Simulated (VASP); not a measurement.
# Li2O (Fm-3m) in VASP: a series of runs

Aim: see how the results for Li2O move with the level of theory and the settings. Levels: HSE06, RPBE, B3LYP+TS. Tasks: relaxation of cell and atoms, single point.

Program: VASP 6.6.1. These are calculated values, not measurements. Logs are shortened: lines on timing, memory, paths and dates and some standing lists are left out, and cuts for length are marked.

## Step 1: Starting point

It takes space group Fm-3m (No. 225, cubic). Conventional cell: a = 4.654 Å, b = 4.654 Å, c = 4.654 Å, α = 90.00°, β = 90.00°, γ = 90.00°. O (site symmetry m-3m) is surrounded by 8 Li at 2.02 Å. Around Li (site symmetry -43m) lie 4 O at 2.02 Å.

The cell comes from a database or a generator and needn't be the stable form of this composition.

## Step 2: Relaxation of cell and atoms, HSE06

The input, POSCAR:

```
Li2O
1.0
    0.0000000000      2.3268543819      2.3268543819
    2.3268543819      0.0000000000      2.3268543819
    2.3268543819      2.3268543819      0.0000000000
O Li
1 2
Direct
    0.0000000000      0.0000000000      0.0000000000
    0.2500000000      0.2500000000      0.2500000000
    0.7500000000      0.7500000000      0.7500000000
```

The input, INCAR.step1:

```
ALGO     = Normal         # electronic algorithm
EDIFF    = 1E-5           # SCF threshold, eV
ENCUT    = 600            # plane-wave cutoff, eV
GGA      = PE             # functional
ISMEAR   = 0              # smearing method
KPAR     = 4            
LASPH    = True           # aspherical terms in the spheres
LCHARG   = False          # write CHGCAR
LREAL    = False          # projectors in reciprocal space
LWAVE    = True           # write WAVECAR
NELM     = 60             # most SCF steps
PREC     = Accurate       # precision mode
SIGMA    = 0.02           # smearing width, eV
```

The input, INCAR.step2:

```
ALGO     = Normal         # electronic algorithm
EDIFF    = 1E-6           # SCF threshold, eV
EDIFFG   = -0.01          # ionic threshold
ENCUT    = 600            # plane-wave cutoff, eV
GGA      = PE             # functional
HFSCREEN = 0.2            # screening, 1/A
IBRION   = 2              # ionic algorithm
ISIF     = 3              # what is computed and relaxed
ISMEAR   = 0              # smearing method
ISTART   = 1            
KPAR     = 4            
LASPH    = True           # aspherical terms in the spheres
LCHARG   = False          # write CHGCAR
LHFCALC  = True           # exact exchange
LREAL    = False          # projectors in reciprocal space
LWAVE    = False          # write WAVECAR
NELM     = 60             # most SCF steps
NSW      = 40             # ionic steps
PREC     = Accurate       # precision mode
PRECFOCK = Fast         
SIGMA    = 0.02           # smearing width, eV
```

The input, KPOINTS:

```
k-points
0
Gamma
  6 6 6
```

Potentials or basis: VASP PAW PBE potentials, release 64 (O, Li_sv).

Launch:

```
$ cat potpaw_PBE.64/O/POTCAR potpaw_PBE.64/Li_sv/POTCAR > POTCAR
$ cp INCAR.step1 INCAR
$ mpirun -np 4 vasp_std > vasp.out
$ cp INCAR.step2 INCAR
$ mpirun -np 4 vasp_std > vasp.out
```

OUTCAR:

```text
EDIFF = 1E-6
   EDIFFG = -0.01
   ENCUT = 600
   GGA = PE
   HFSCREEN = 0.2
   IBRION = 2
   ISIF = 3
   ISMEAR = 0
   ISTART = 1
   LASPH = True
   LHFCALC = True
   LREAL = False
   NELM = 60
   NSW = 40
   PREC = Accurate
   PRECFOCK = Fast

 ion  position               nearest neighbor table
   1  0.000  0.000  0.000-   3 2.02   3 2.02   3 2.02   2 2.02   3 2.02   2 2.02   2 2.02   2 2.02

   2  0.250  0.250  0.250-   1 2.02   1 2.02   1 2.02   1 2.02   3 2.33   3 2.33   3 2.33   3 2.33
                             3 2.33   3 2.33
   3  0.750  0.750  0.750-   1 2.02   1 2.02   1 2.02   1 2.02   2 2.33   2 2.33   2 2.33   2 2.33
                             2 2.33   2 2.33

  LATTYP: Found a face centered cubic cell.
 ALAT       =     4.6537087638

  Lattice vectors:

 A1 = (   0.0000000000,   2.3268543819,   2.3268543819)
 A2 = (   2.3268543819,   0.0000000000,   2.3268543819)
 A3 = (   2.3268543819,   2.3268543819,   0.0000000000)

Analysis of symmetry for initial positions (statically):
=====================================================================
 Subroutine PRICEL returns:
 Original cell was already a primitive cell.

 Routine SETGRP: Setting up the symmetry group for a
 face centered cubic supercell.

 Subroutine GETGRP returns: Found 48 space group operations
 (whereof 48 operations were pure point group operations)
 out of a pool of 48 trial point group operations.

The static configuration has the point symmetry O_h .

Analysis of symmetry for dynamics (positions and initial velocities):
=====================================================================
 Subroutine PRICEL returns:
 Original cell was already a primitive cell.

 Routine SETGRP: Setting up the symmetry group for a
 face centered cubic supercell.

 Subroutine GETGRP returns: Found 48 space group operations
 (whereof 48 operations were pure point group operations)
 out of a pool of 48 trial point group operations.

The dynamic configuration has the point symmetry O_h .

 Subroutine INISYM returns: Found 48 space group operations
 (whereof 48 operations are pure point group operations),
 and found     1 'primitive' translations

----------------------------------------------------------------------------------------

                                     Primitive cell

  volume of cell :      25.1963

  direct lattice vectors                    reciprocal lattice vectors
     0.000000000  2.326854382  2.326854382    -0.214882377  0.214882377  0.214882377
     2.326854382  0.000000000  2.326854382     0.214882377 -0.214882377  0.214882377
     2.326854382  2.326854382  0.000000000     0.214882377  0.214882377 -0.214882377

  length of vectors
     3.290669025  3.290669025  3.290669025     0.372187194  0.372187194  0.372187194

  position of ions in fractional coordinates (direct lattice)
     0.000000000  0.000000000  0.000000000
     0.250000000  0.250000000  0.250000000
     0.750000000  0.750000000  0.750000000

  ion indices of the primitive-cell ions
   primitive index   ion index
                 1           1
                 2           2
                 3           3

----------------------------------------------------------------------------------------

 KPOINTS: k-points

Automatic generation of k-mesh.
 Grid dimensions read from file:
 generate k-points for:    6    6    6

 Generating k-lattice:

  Cartesian coordinates                     Fractional coordinates (reciprocal lattice)
    -0.035813729  0.035813729  0.035813729     0.166666667  0.000000000  0.000000000
     0.035813729 -0.035813729  0.035813729     0.000000000  0.166666667  0.000000000
     0.035813729  0.035813729 -0.035813729     0.000000000  0.000000000  0.166666667

  Length of vectors
     0.062031199  0.062031199  0.062031199

  Shift w.r.t. Gamma in fractional coordinates (k-lattice)
     0.000000000  0.000000000  0.000000000

 Subroutine IBZKPT returns following result:
 ===========================================

 Found     16 irreducible k-points:

 Following reciprocal coordinates:
            Coordinates               Weight
  0.000000  0.000000  0.000000      1.000000
  0.166667  0.000000  0.000000      8.000000
  0.333333  0.000000  0.000000      8.000000
  0.500000  0.000000  0.000000      4.000000
  0.166667  0.166667  0.000000      6.000000
  0.333333  0.166667  0.000000     24.000000
[... 8 lines left out ...]
 -0.333333  0.333333  0.166667     24.000000
 -0.333333  0.500000  0.166667     12.000000
   k-points           NKPTS =     16   k-points in BZ     NKDIM =    216   number of bands    NBANDS=     10
   number of dos      NEDOS =    301   number of ions     NIONS =      3
   total plane-waves  NPLWV =  21952
   dimension x,y,z NGX =    28 NGY =   28 NGZ =   28
   dimension x,y,z NGXF=    56 NGYF=   56 NGZF=   56
   ions per type =               1   2
   NGX,Y,Z   is equivalent  to a cutoff of  14.15, 14.15, 14.15 a.u.
   NGXF,Y,Z  is equivalent  to a cutoff of  28.29, 28.29, 28.29 a.u.
 SYSTEM =  unknown system
   PREC   = accura    normal or accurate (medium, high low for compatibility)
   ISTART =      1    job   : 0-new  1-cont  2-samecut
   ICHARG =      0    charge: 1-file 2-atom 10-const
   ISPIN  =      1    spin polarized calculation?
   LNONCOLLINEAR =      F non collinear calculations
   LSORBIT =      F    spin-orbit coupling
   LASPH  =      T    aspherical Exc in radial PAW
   ENCUT  =  600.0 eV  44.10 Ry    6.64 a.u.   6.57  6.57  6.57*2*pi/ulx,y,z
   NELM   =     60;   NELMIN=  2; NELMDL=  0     # of ELM steps
   EDIFF  = 0.1E-05   stopping-criterion for ELM
   LREAL  =      F    real-space projection
   EDIFFG = -.1E-01   stopping-criterion for IOM
   NSW    =     40    number of steps for IOM
   IBRION =      2    ionic relax: 0-MD 1-quasi-New 2-CG
   NFREE  =      1    steps in history (QN), initial steepest desc. (CG)
   ISIF   =      3    stress and relaxation
   ISYM   =      3    0-nonsym 1-usesym 2-fastsym
   POTIM  = 0.5000    time-step for ionic-motion
   TEBEG  =    0.0;   TEEND  =   0.0 temperature during run
   PSTRESS=    0.0 pullay stress
   NELECT =      12.0000    total number of electrons
   NUPDOWN=      -1.0000    fix difference up-down
   EMIN   =  10.00;   EMAX   =-10.00  energy-range for DOS
   EFERMI =   0.00;   METHOD = LEGACY
   ISMEAR =     0;   SIGMA  =   0.02  broadening in eV -4-tet -1-fermi 0-gaus
   EFERMI_NEDOS =   21; number of points for ismear=-14 and -15
   IALGO  =     38    algorithm
   IMIX   =      1    mixing-type and parameters
     AMIX     =   0.40;   BMIX     =  1.00
     AMIX_MAG =   1.60;   BMIX_MAG =  1.00
  volume/ion in A,a.u.               =       8.40        56.68
  Fermi-wavevector in a.u.,A,eV,Ry     =   1.278467  2.415951 22.238406  1.634477
  Thomas-Fermi vector in A             =   2.411008
   LORBIT       =      0    0 simple, 1 ext, 2 COOP (PROOUT), +10 PAW based schemes
   GGA     = PE    functional components
   LHFCALC =     T    Hartree Fock is set to
   PRECFOCK=fast      Normal, Fast or Accurate (Low or Medium for compatibility)
   ENCUT4O =  -1.0   cutoff for four orbital integrals eV
   NKREDX  =     1    reduce k-point grid by
   NKREDY  =     1    reduce k-point grid by
   NKREDZ  =     1    reduce k-point grid by
   AEXX    =    0.2500 exact exchange contribution
   HFSCREEN=    0.2000 screening length (either q_TF or 0.3 A-1)
   HFSCREENC=   0.2000 screening length for correlation (either q_TF or 0.3 A-1)
   ENCUTFOCK=  -1.0 apply spherical cutoff to Coloumb kernel
   IVDW    =     0    specifies the selected vdW correction
   LEPSILON=     F    determine dielectric tensor
   LRPA    =     F    only Hartree local field effects (RPA)
 conjugate gradient relaxation of ions
 non-spin polarized calculation
 Gauss-broadening in eV      SIGMA  =   0.02
  energy-cutoff  :      600.00
  volume of cell :       25.20
 maximum number of plane-waves:       869
 NGX is ok and might be reduce to    28
  NGX = 16; NGY = 16; NGZ = 16

--------------------------------------- Ionic step        1  -------------------------------------------

 number of electron      11.9999995 magnetization

 Free energy of the ion-electron system (eV)
  ---------------------------------------------------
  ext. energy  EPLUGINS =         0.00000000
  ---------------------------------------------------
  free energy    TOTEN  =       -16.71686605 eV

  energy without entropy =      -16.71686605  energy(sigma->0) =      -16.71686605

------------------------ aborting loop because EDIFF is reached ----------------------------------------

  FORCE on cell =-STRESS in cart. coord.  units (eV):
  Direction    XX          YY          ZZ          XY          YZ          ZX
  --------------------------------------------------------------------------------------
  -------------------------------------------------------------------------------------
  Total       -0.7585763     -0.7585763     -0.7585763     -0.0000000      0.0000000      0.0000000
  in kB      -48.2361040    -48.2361040    -48.2361040     -0.0000000      0.0000000      0.0000000
  external PRESSURE =     -48.2361040 kB  Pullay stress =       0.0000000 kB
[... 59 lines left out ...]
  energy  without entropy=      -16.7364846503  energy(sigma->0) =      -16.73648465

--------------------------------------- Ionic step        3  -------------------------------------------

 number of electron      12.0000005 magnetization

 Free energy of the ion-electron system (eV)
  ---------------------------------------------------
  ext. energy  EPLUGINS =         0.00000000
  ---------------------------------------------------
  free energy    TOTEN  =       -16.74016804 eV

  energy without entropy =      -16.74016804  energy(sigma->0) =      -16.74016804

 E-fermi :   0.5535     XC(G=0):  -8.1555

 val. band max:        0.3185208567   @ k =   0.0000   0.0000   0.0000
 cond. band min:       7.0068433841   @ k =   0.5000   0.5000   0.0000
 fundamental gap:      6.6883225273
 Fermi energy:         0.5534944700

 k-point     1 :       0.0000    0.0000    0.0000
  band No.  band energies     occupation
      1     -45.0989      2.00000
      2     -44.7215      2.00000
      3     -16.6792      2.00000
      4       0.3185      2.00000
      5       0.3185      2.00000
      6       0.3185      2.00000
      7       7.5868      0.00000
      8      14.4076      0.00000
      9      14.4076      0.00000
     10      14.4076      0.00000
[... 223 lines left out ...]
  FREE ENERGIE OF THE ION-ELECTRON SYSTEM (eV)
  ---------------------------------------------------
  free  energy   TOTEN  =       -16.7401680431 eV

  energy  without entropy=      -16.7401680431  energy(sigma->0) =      -16.74016804

 reached required accuracy - stopping structural energy minimisation
```

Wall time 1.8 min (4 MPI ranks of Intel Xeon Platinum 8559C (Emerald Rapids), shared host); peak memory 0.24 GiB.

What came out:

| Item | Value |
| --- | --- |
| Free energy | -16.7402 eV |
| Relaxed volume | 7.88 Å³/atom |
| Relaxed cell | a = 3.222 Å, b = 3.222 Å, c = 3.222 Å, α = 60.00°, β = 60.00°, γ = 60.00° |
| Space group after relaxing (to 0.05 Å) | Fm-3m (No. 225) |
| Energy gained by relaxing | 7.8 meV/atom |
| Ionic steps | 3 |
| Pressure after relaxing | 0.2 GPa |
| Band gap on the k mesh | 6.69 eV, indirect (least direct gap 7.27 eV) |

Step by step:
```csv
step,energy change (eV),largest force (eV/Å),pressure (GPa),volume (Å³)
1,0.0000,0.0000,-4.82,25.20
2,-0.0196,0.0000,-2.08,24.29
3,-0.0233,0.0000,0.18,23.65
```

Final structure:
```yaml
crystal:
  lattice:
    - [0.00000, 2.27831, 2.27831]
    - [2.27831, 0.00000, 2.27831]
    - [2.27831, 2.27831, 0.00000]
  atoms:
    - { symbol: O, position: [0.00000, 0.00000, 0.00000] }
    - { symbol: Li, position: [0.25000, 0.25000, 0.25000] }
    - { symbol: Li, position: [0.75000, 0.75000, 0.75000] }
```

Levels at points of the mesh, in eV from the valence-band top:
| k point | band 4 | band 5 | band 6 | band 7 | band 8 | band 9 |
| --- | --- | --- | --- | --- | --- | --- |
| (0.00, 0.00, 0.00) | 0.00 | 0.00 | 0.00 | 7.27 | 14.09 | 14.09 |
| (0.50, 0.00, 0.00) | -3.06 | -0.50 | -0.50 | 11.43 | 12.17 | 14.17 |
| (0.50, 0.50, 0.00) | -1.80 | -1.54 | -1.54 | 6.69 | 16.13 | 16.13 |

Caveat: the cutoff is under 1.25 times the usual one of these potentials, so pressure, stress and relaxed cells hold a basis-set (Pulay) error; the PAW data sets were made with another functional, which shifts forces and pressure a little. A k mesh can miss the band edges.

(Part 1 of 2 ends here.)
